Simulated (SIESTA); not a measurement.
The system is TaRu.

```
Ta Ru
1.0
     3.18700    0.00000    0.00000
     0.00000    3.18700    0.00000
     0.00000    0.00000    3.18700
Ta Ru
1 1
Cartesian
  1.5935 1.5935 1.5935
  0.0000 0.0000 0.0000
```

| Property | Result |
| --- | --- |
| Program | SIESTA 5.4.2 |
| Task | single point |
| Functional | PBEsol |
| Potentials or basis | PseudoDojo 0.4 standard (PBEsol files) |
| Basis | DZP (energy shift 0.003 Ry; two zetas on semicore shells) |
| Grid cutoff | 800 Ry |
| Energy shift | 0.003 Ry |
| k mesh | 8 × 8 × 8 |
| Occupations | fermi-dirac, width 0.05 eV |
| Spin | no spin polarisation |

On this cell: pressure -9.4 GPa; largest force zero by symmetry; band gap on the k mesh none (metal or under the smearing width).

The same run follows on a disturbed copy (atoms moved at random, drawn with an rms of 0.05 Å):

```
Ta Ru
1.0
     3.18700    0.00000    0.00000
     0.00000    3.18700    0.00000
     0.00000    0.00000    3.18700
Ta Ru
1 1
Direct
  0.48425 0.49952 0.50697
  0.99765 0.98340 0.00617
```

Question: What changes?

Answer: The energy (extrapolated to zero smearing) moves by +4.9 meV/atom; pressure -9.0 GPa; largest force 0.303 eV/Å; band gap on the k mesh none (metal or under the smearing width).

Forces in eV/Å, atoms in the order of the input:
```
Ta   0.196 -0.231 -0.012
Ru  -0.194  0.230  0.013
```

Stress tensor (GPa, compression positive):
```
-9.06 -0.15  0.00
-0.15 -9.20  0.01
 0.00  0.01 -8.78
```

Caveats: short orbitals over semicore shells can move pressures by several GPa; the basis of atomic orbitals isn't converged, which shifts pressures, moduli and gaps.

Two timed runs behind this (PBEsol single point; inputs of 2 atoms) needed 83 s of wall time each, on one thread of Arm Neoverse V2. Launch command of the longer: `siesta < TaRu.fdf > TaRu.out 2>&1`. The hosts were shared, so the times are rough.
